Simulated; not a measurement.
Runs of the program on AsP. The structure is trigonal, space group R3m (No. 160). Conventional cell: a = 3.685 Å, b = 3.685 Å, c = 9.979 Å, α = 90.00°, β = 90.00°, γ = 120.00°. Around As (site symmetry 3m) lie 3 P at 2.45 Å. P (site symmetry 3m) has 3 As at 2.45 Å as nearest neighbours. The cell comes from a database or a generator and needn't be the stable form of this composition.

| task | level | cell | cutoff (eV) | smearing | gap on the mesh (eV) | pressure (GPa) | largest force (eV/Å) |
| --- | --- | --- | --- | --- | --- | --- | --- |
| atomic charges | r2SCAN+D3(BJ) | as given | 242 | tetrahedron | none | (c) | 0.27 |
| band structure | revPBE+D3(BJ) | atoms moved at random, drawn with an rms of 0.15 Å | 281 | gaussian 0.05 eV | - | -1.1 | 1.67 |
| single point | PBE | as given | 242 | gaussian 0.05 eV | none | -0.4 | (b) |
| single point | PBEsol | as given | 242 | gaussian 0.02 eV | none | (a) | 0.04 |

Alike in all rows: potentials or basis all-electron LAPW, scalar-relativistic; no spin polarisation; k mesh 9 × 9 × 9; basis error allowed 0.001 eV/atom.

Estimate the missing entries.

(a) -3.7; (b) 0.03; (c) -3.4.

Caveats: pairwise dispersion overbinds metals, which lowers pressure and volume (some runs); with tetrahedron occupations forces and stress needn't match the slope of the energy (some runs); the dispersion damping was fitted for another functional or another form of the correction (some runs); forces of over 1 eV/Å show positions far from the minimum, so gaps and moduli don't describe the material at rest (some runs).

A k mesh can miss the band edges, and the runs leave out spin-orbit coupling on As.

A gap of «none» marks a metal or a gap under the smearing width.

Timing: 4 timed runs behind this (inputs of 2 atoms) took 24 s to 2 min of wall time each, on one thread of Intel Xeon at 2.7 GHz. Among them: PBEsol single point, 24 s; PBE single point, 28 s; revPBE+D3(BJ) band structure, 2 min. Launch command: `dft run input.yaml --threads 1 --pin off --max-ram 3072MiB --backend cpu --events-out ev --progress --plain --runs-dir out`. The times give a sense of scale, and aren't a controlled comparison. The hosts were shared with other jobs. The program was a development build.
